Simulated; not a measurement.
**Energy, volume and coordination in Li3As**

These are results of DFT PBE, scalar-relativistic, plane waves, PAW, not measurements. Settings: cutoff 420 eV, Γ-centred meshes spaced at most about 0.3 Å⁻¹ (2π included), Gaussian smearing. No spin polarisation.

Temperature and zero-point effects are left out. Rows are sorted by volume; energies count from the lowest form computed. Coordination counts Li atoms around As (those within 1.25 times the shortest such distance or 1.15 times the sum of covalent radii, 1.27 where that leaves under three; a plus sign parts nearer from farther groups). The table shows 5 of 8 forms computed.

```csv
row,form,source,atoms,coordination,V (Å³/atom),gap on mesh (eV),ΔE (meV/atom)
1,"BiF3 (D0_3) type, Fm-3m",invented,4,As 8+6,14.4,1.17,?
2,"A15 type, Pm-3n",invented,8,As 12,14.8,0.92,54
3,"Na3As type, P6_3/mmc",COD,8,As 11,16.1,0.65,0
4,"Li3N type, P6/mmm",invented,4,As 8,21.7,0.95,113
5,"anti-ReO3 type, Pm-3m",invented,4,As 6,29.4,1.57,222
```

The cell of row 1:

```yaml
crystal:
  lattice:
    - [0.00000, 3.06571, 3.06571]
    - [3.06571, 0.00000, 3.06571]
    - [3.06571, 3.06571, 0.00000]
  atoms:
    - { symbol: Li, position: [0.50000, 0.50000, 0.50000] }
    - { symbol: Li, position: [0.25000, 0.25000, 0.25000] }
    - { symbol: Li, position: [0.75000, 0.75000, 0.75000] }
    - { symbol: As, position: [0.00000, 0.00000, 0.00000] }
```

Q: How far above the lowest form does the open row lie?

A: 23 meV/atom, which puts it above row 3 and below row 2. Counting Li atoms around As, row 1 has As 8+6 and the lowest form (row 3) has As 11.

The lowest form is a structure that the Crystallography Open Database (COD) lists.

Kohn–Sham gaps at this level usually fall short of measured ones. Cells relaxed within their symmetry can be saddle points. Some structure types and database cells were kept out of the candidates from the start, so a known form may be missing.
